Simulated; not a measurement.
Density of states of BPd2 (Pnnm, a = 4.767 Å, b = 5.148 Å, c = 3.156 Å, α = 90.00°, β = 90.00°, γ = 90.00°), in states per eV and primitive cell, averaged over bins of 0.5 eV. Theory: DFT PBE, scalar-relativistic, plane waves, PAW.

Plane waves to 420 eV, a k mesh through Γ of 8×8×12 on the computed 6-atom cell and Gaussian smearing (0.10 eV); no spin polarisation.

The cell is relaxed at this level. The states (both spins) are summed by tetrahedra on a 12×12×18 mesh at the self-consistent density. Energies are bin centres; the table starts no lower than −8 eV and ends at 6 eV, or lower where the solved bands end.

It is a metal at this level.

```tsv
E − E_F (eV)	total	Pd 4d	B 2p	B 2s	Pd 4p
-7.80	0.24	0.09	0.00	0.14	0.00
-7.30	0.00	0.00	0.00	0.00	0.00
-6.80	0.27	0.16	0.10	0.00	0.00
-6.30	3.58	2.22	1.21	0.05	0.01
-5.80	5.15	3.25	1.70	0.06	0.02
-5.30	4.77	3.33	1.33	0.04	0.03
-4.80	8.89	6.88	1.76	0.14	0.05
-4.30	9.24	8.04	0.92	0.15	0.04
-3.80	8.67	7.88	0.50	0.14	0.02
-3.30	7.97	7.40	0.34	0.09	0.02
-2.80	7.67	7.22	0.30	0.04	0.01
-2.30	9.41	8.94	0.32	0.06	0.01
-1.80	11.61	11.04	0.35	0.11	0.01
-1.30	2.93	2.20	0.43	0.18	0.01
-0.80	2.01	1.19	0.53	0.15	0.01
-0.30	1.70	0.83	0.56	0.13	0.01
0.20	1.65	0.71	0.55	0.20	0.01
0.70	1.37	0.50	0.53	0.15	0.01
1.20	0.82	0.27	0.34	0.09	0.00
1.70	1.46	0.45	0.69	0.15	0.01
2.20	3.41	1.00	1.74	0.29	0.01
2.70	3.60	0.98	1.99	0.24	0.02
3.20	3.11	0.80	1.82	0.14	0.02
3.70	2.26	0.53	1.34	0.09	0.01
4.20	1.28	0.27	0.70	0.06	0.01
4.70	0.93	0.16	0.44	0.05	0.00
5.20	0.90	0.14	0.40	0.03	0.00
5.70	1.15	0.10	0.26	0.03	0.00
```

The columns after the total are the main Löwdin projections on the occupied valence shells of the potentials; 1 other is left out. The rest of the total lies in those, in shells that are empty in the free atom, which aren't projected, and between the atoms.

Cost: 1 run of about 2.4 core-minutes, on Intel Xeon Platinum 8488C (Sapphire Rapids) (shared hosts).